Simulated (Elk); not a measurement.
TiAu: equation of state with PBEsol

Crystal: TiAu.

```xyz
2
Lattice="3.2540 0.0000 0.0000 0.0000 3.2540 0.0000 0.0000 0.0000 3.2540" Properties=species:S:1:pos:R:3 pbc="T T T"
Au    0.0000    0.0000    0.0000
Ti    1.6270    1.6270    1.6270
```

Measurements of this composition are mostly on another form, of space group No. 51.

| Item | Value |
| --- | --- |
| Program | Elk 11.2.3 (patched build) |
| Task | equation of state |
| Functional | PBEsol |
| Potentials or basis | APW+lo converged |
| rgkmax | 10 |
| k mesh | 8 × 8 × 8 |
| Occupations | fermi-dirac, width 0.05 eV |
| Spin | no spin polarisation |

| Quantity | Value |
| --- | --- |
| Equilibrium volume | 16.65 Å³/atom |
| Bulk modulus | 160 GPa |
| Pressure derivative of the bulk modulus | 4.8 |

Energy against volume, from the lowest point:
| volume (Å³/atom) | energy (meV/atom) |
| --- | --- |
| 16.194 | 6.24 |
| 16.538 | 0.00 |
| 16.883 | 1.13 |
| 17.228 | 8.85 |
| 17.572 | 22.36 |
| 17.917 | 41.07 |
| 18.261 | 64.31 |

All runs of the series together: 5.4 min on 2 threads of Arm Neoverse V1, with other jobs on the host.

Spin-orbit coupling is left out, which matters for the levels of Au.
